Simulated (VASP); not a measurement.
Crystal: TiPd.

```
Pd Ti
1.0
     2.81471    0.00000    0.00000
     0.00000    2.81471    0.00000
     0.00000    0.00000    3.86576
Pd Ti
1 1
Cartesian
  1.4074 1.4074 1.9329
  0.0000 0.0000 0.0000
```

The cell comes from a database or a generator and needn't be the stable form of this composition.

* Program: VASP 6.6.1
* Task: single point
* Functional: PBEsol
* Potentials or basis: VASP PAW PBE potentials, release 64 (Pd, Ti_sv)
* Cutoff: 520 eV
* k mesh: 9 × 9 × 7
* Occupations: fermi-dirac, width 0.05 eV
* Spin: no spin polarisation

On this cell: pressure -4.2 GPa; largest force under 0.003 eV/Å; band gap on the k mesh none (metal or under the smearing width).

The same run follows on a disturbed copy (atoms moved at random, drawn with an rms of 0.05 Å):

```
Pd Ti
1.0
     2.81471    0.00000    0.00000
     0.00000    2.81471    0.00000
     0.00000    0.00000    3.86576
Pd Ti
1 1
Direct
  0.51133 0.48917 0.50008
  0.99588 0.99251 0.01976
```

Problem. What changes?

Solution. The energy (extrapolated to zero smearing) moves by +9.8 meV/atom; pressure -3.6 GPa; largest force 0.461 eV/Å; band gap on the k mesh none (metal or under the smearing width).

Forces in eV/Å, atoms in the order of the input:
```
Pd  -0.138  0.030  0.439
Ti   0.138 -0.030 -0.439
```

Stress tensor (GPa, compression positive):
```
-3.35 -0.01 -0.26
-0.01 -3.29  0.06
-0.26  0.06 -4.31
```

Caveats: the PAW data sets were made with another functional, which shifts forces and pressure a little.

Time and hardware: of two timed runs behind this (PBEsol single point; inputs of 2 atoms), the shorter needed 27 s of wall time and the longer 2.5 min, on one MPI rank of AMD EPYC 7R13 (Zen 3). Launch command: `mpirun -np 1 vasp_std > vasp.out`. The hosts were shared, so the times are rough.
